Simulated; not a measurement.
SnI4 — ¹¹⁹Sn Mössbauer parameters

Cell: a structure deposited in the COD, ions relaxed with PBE at fixed cell.

Space group Pa-3 (No. 205); a = 12.2600 Å.

```
site  Wyckoff  site symmetry       x       y       z
  Sn       8c            .3.  0.1292  0.1292  0.1292
  I9       8c            .3.  0.2565  0.2565  0.2565
 I17      24d              1  0.0051  0.9991  0.2577
```

One atom of each set is listed.

The numbers come from a DFT calculation (PBE, plane waves and PAW, scalar-relativistic, 420 eV cutoff, Γ-centred 3×3×3 k-points, Fermi–Dirac smearing 0.02 eV).

Isomer shifts (against SnO₂) follow from the electron density at the nucleus, δ = α(ρ − ρ₀), with α = 0.099 mm s⁻¹ a₀³ and ρ₀ = 183191.44 a₀⁻³ from a line fitted to 8 measured compounds at this level of theory (rms miss 0.12 mm/s). ΔE_Q = ½eQV_zz(1 + η²/3)^½ with Q = -0.132 b for the 23.9 keV state.

**Question.** What would the ¹¹⁹Sn spectrum's parameters be?

**Answer.** 

```tsv
site	atoms	first shell	ρ − ρ₀ (a₀⁻³)	δ (mm/s)	ΔE_Q (mm/s)	η
Sn	8	4 I at 2.70–2.71 Å	16.2	1.60	0.04	0.00
```

The shift of Sn is in the range of covalently or intermetallically bonded tin.

Without spin–orbit coupling the gradients at and beside I can be off by some per cent, at some sites by more.

A run of the calculation behind this (40 atoms in its input) took 5.7 min (wall time) on 4 threads of Intel Xeon Platinum 8259CL (Skylake/Cascade Lake), with a peak memory of 7.6 GiB. Command: `dft run input.yaml --threads 4 --pin off --max-ram 10240MiB --backend cpu --events-out ev --progress --plain --runs-dir out`. The host was shared, so the time is rough. The program was a development build.
